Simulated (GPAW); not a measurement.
MgGeP2:

```
Ge P Mg
1.0
    -2.87964    2.87964    5.31203
     2.87964   -2.87964    5.31203
     2.87964    2.87964   -5.31203
Ge P Mg
2 4 2
Direct
  0.75000 0.25000 0.50000
  0.00000 0.00000 0.00000
  0.65544 0.12500 0.03044
  0.09456 0.62500 0.96956
  0.37500 0.34456 0.46956
  0.87500 0.90544 0.53044
  0.25000 0.75000 0.50000
  0.50000 0.50000 0.00000
```

The cell comes from a database or a generator and needn't be the stable form of this composition.

Base run:

| Quantity | Value |
| --- | --- |
| Program | GPAW 26.7.0 |
| Functional | LDA |
| Potentials or basis | the program's PAW data sets (release 1.2.1) made for this functional |
| Cutoff | 800 eV |
| Basis | pw |
| k mesh | 5 × 5 × 5 |
| Occupations | fermi-dirac, width 0.05 eV |
| Spin | no spin polarisation |

Its results: band gap on the k mesh 1.33 eV, direct; pressure -1.6 GPa; largest force 0.073 eV/Å.

The run is repeated on the same cell with these changes: functional from LDA to PBE; potentials or basis from the program's PAW data sets (release 1.2.1) made for this functional to GPAW PAW data sets (gpaw-data 1.2.1). What comes out?

Band gap on the k mesh 1.48 eV, direct; pressure 2.0 GPa; largest force 0.213 eV/Å.

Wall-clock times with 8 atoms in the input: LDA band structure, 18 min; PBE band structure, 18 min. They ran on one thread of Arm Neoverse V2. This isn't a like-for-like benchmark. The hosts were shared with other jobs, which can slow a run.
